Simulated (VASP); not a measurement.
Input of a VASP 6.6.1 run:

INCAR

```
  PREC = Accurate
  ENCUT = 500
  EDIFF = 1E-6
  ISMEAR = -1
  SIGMA = 0.05
  LREAL = False
  LASPH = True
  NELM = 120
  ALGO = Normal
  ISIF = 2
  LWAVE = False
  LCHARG = True
  GGA = B5
  ALDAX = 1.0
  AGGAX = 1.0
  AGGAC = 1.0
  ALDAC = 0.0
  LELF = True
  LVHAR = True
  NBANDS = 11
  GGA_COMPAT = False
```

Contents of KPOINTS:

```
regular mesh
0
Gamma
  8 8 8
```

The input POSCAR:

```
AlAs
1.0
    0.0000000000      2.8974597984      2.8974597984
    2.8974597984      0.0000000000      2.8974597984
    2.8974597984      2.8974597984      0.0000000000
As Al
1 1
Direct
    0.7500000000      0.7500000000      0.7500000000
    0.0000000000      0.0000000000      0.0000000000
```

Potentials or basis: VASP PAW PBE potentials, release 64 (As, Al).

Run with:

```sh
$ cat potpaw_PBE.64/As/POTCAR potpaw_PBE.64/Al/POTCAR > POTCAR
$ mpirun -np 1 vasp_std > vasp.out
```

(1) What does it give for the band gap on the k mesh?

(2) Predict the pressure.

## Answers

(1) 1.54 eV, direct.

(2) 0.4 GPa.

Caveat: the PAW data sets were made with another functional, which shifts forces and pressure a little.

**The experiment to reproduce.**

A printed reference work, data compilation reports, for a bulk crystal of AlAs at 4 K: band gap 2.229 ± 0.001 eV (an exciton energy, a little under the gap).

Against the measured gap of AlAs, 2.229 eV (an exciton energy, a little under the gap; 4 K; a printed reference work, data compilation), the calculated 1.54 eV is off by -0.69 eV. Spin-orbit coupling on As is left out. The value is that of BLYP on a finite k mesh, which can miss the band edges, without temperature or zero-point motion. Semilocal functionals fall short of measured gaps as a rule.

The BLYP single point behind this (2 atoms in its input) took 54 s on one MPI rank of AMD EPYC 7R13. The host was shared with other jobs, which can slow a run.
